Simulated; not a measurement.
Structure: ZnCu2SiSe4 (Pmn2_1) from a database of computed structures, at its r2SCAN minimum. The symmetry is Pmn2_1 (No. 31, orthorhombic); conventional cell a = 7.741 Å, b = 6.771 Å, c = 6.450 Å, 21.13 Å³ an atom. Around Zn lie 4 Se at 2.43–2.49 Å; around Si lie 4 Se at 2.29–2.31 Å; around Cu lie 4 Se at 2.39–2.43 Å; around Se lie 1 Si at 2.29 Å and 2 Cu at 2.40 Å and 1 Zn at 2.47 Å; around Se lie 1 Si at 2.31 Å and 2 Cu at 2.40 Å and 1 Zn at 2.43 Å; around Se lie 1 Si at 2.31 Å and 2 Cu at 2.39–2.43 Å and 1 Zn at 2.49 Å.

```
Zn Si Cu Se
1.0
     7.74058    0.00000    0.00000
     0.00000    6.77068    0.00000
     0.00000    0.00000    6.45047
Zn Si Cu Se
2 2 4 8
Cartesian
  3.8703 2.3594 4.2241
  0.0000 4.4113 0.9989
  3.8703 4.5290 0.9996
  0.0000 2.2417 4.2248
  1.9525 1.1745 1.0647
  5.7881 1.1745 1.0647
  1.9178 5.5961 4.2900
  5.8228 5.5961 4.2900
  3.8703 2.3658 0.2434
  0.0000 4.4049 3.4686
  3.8703 4.6136 3.3045
  0.0000 2.1570 0.0793
  1.8572 1.1038 3.4547
  5.8834 1.1038 3.4547
  2.0131 5.6669 0.2294
  5.7274 5.6669 0.2294
```

The questions ask for values computed with a PAW code on this geometry. No magnetic order and no zero-point or thermal motion.

(1) What gap does PBE give, and where are the band edges?

(2) How does the gap change from PBE to PBE+SOC (4×4×4)?

(3) How does the gap change from PBE to r2SCAN (4×4×4)?

(4) What do these levels agree on?

Results:

(1) The PBE gap is direct at Γ: 0.52 eV.

(2) With PBE+SOC the gap is 0.50 eV and direct, at Γ. The gap differs by -0.02 eV from PBE's.

(3) The r2SCAN gap is direct at Γ: 0.92 eV. The gap differs by +0.40 eV from PBE's.

(4) For gaps to 0.1 eV, spin-orbit coupling (up to 0.02 eV here) can be left out. Among these functionals the gap stays direct.

Only the levels marked +SOC include spin-orbit coupling.

Set aside, since their points miss a band edge that the other levels read or their mesh is too coarse: HSE06, PBE0.

Run times: 5 timed runs behind this (inputs of 16 atoms) took 25 s to 2.1 min of wall time each (median 39 s), on one NVIDIA H100 GPU, with 2 threads of AMD EPYC 7R13 (Zen 3). For example: r2SCAN single point, 25 s; PBE band structure, 39 s; r2SCAN relaxation, 80 s; PBE relaxation, 2.1 min. This isn't a like-for-like benchmark. The hosts were shared with other jobs. The program was a development build.
